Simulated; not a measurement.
# NbH2 under changes of volume

One of the cells (7.917 Å³/atom); the others are scaled copies at fixed shape and fractional positions:

```
CELL_PARAMETERS angstrom
0.00000 2.28150 2.28150
2.28150 0.00000 2.28150
2.28150 2.28150 0.00000
ATOMIC_POSITIONS crystal
Nb 0.00000 0.00000 0.00000
H 0.75000 0.75000 0.75000
H 0.25000 0.25000 0.25000
```

```yaml
Program: an electronic-structure code
Functional: PBE
Potentials_or_basis: all-electron LAPW, scalar-relativistic
Cutoff: 275 eV (chosen from the basis error)
Basis_error_allowed: 0.001 eV/atom
k_mesh: 10 × 10 × 10
Occupations: fermi-dirac, width 0.05 eV
Spin: no spin polarisation
```

```csv
volume (Å³/atom),energy over the lowest point (meV/atom),pressure (GPa)
7.442,16.09,12.0
7.600,?,?
7.759,1.34,3.3
7.917,0.00,-0.5
8.076,2.17,-3.8
8.234,7.50,-6.9
8.392,15.69,-9.6
```

Problem. What does the run at 7.600 Å³/atom give?

Solution. Energy over the lowest point 6.56 meV/atom; pressure 7.4 GPa.

Worked out: A Birch-Murnaghan fit of order 3 (a polynomial in V^(-2/3)) to the other rows has its minimum at 7.90 Å³/atom with B0 = V·E''(V) = 179 GPa and B' = 4.0. It gives 6.59 meV/atom at 7.600 Å³/atom, against the run's 6.56, and -dE/dV = 7.4 GPa, against 7.4.

Energies are extrapolated to zero smearing.

The runs don't all hold the same shells in valence.

Timing: 7 timed runs behind this (PBE single point; inputs of 3 atoms) took 1.9 to 2.7 s of wall time each (median 2.1 s), on 2 threads of Intel Xeon 6975P-C (Granite Rapids). Launch command: `dft run input.yaml --threads 2 --pin off --max-ram 6144MiB --backend cpu --events-out ev --progress --plain --runs-dir out`. The hosts were shared with other jobs. The program was a development build.
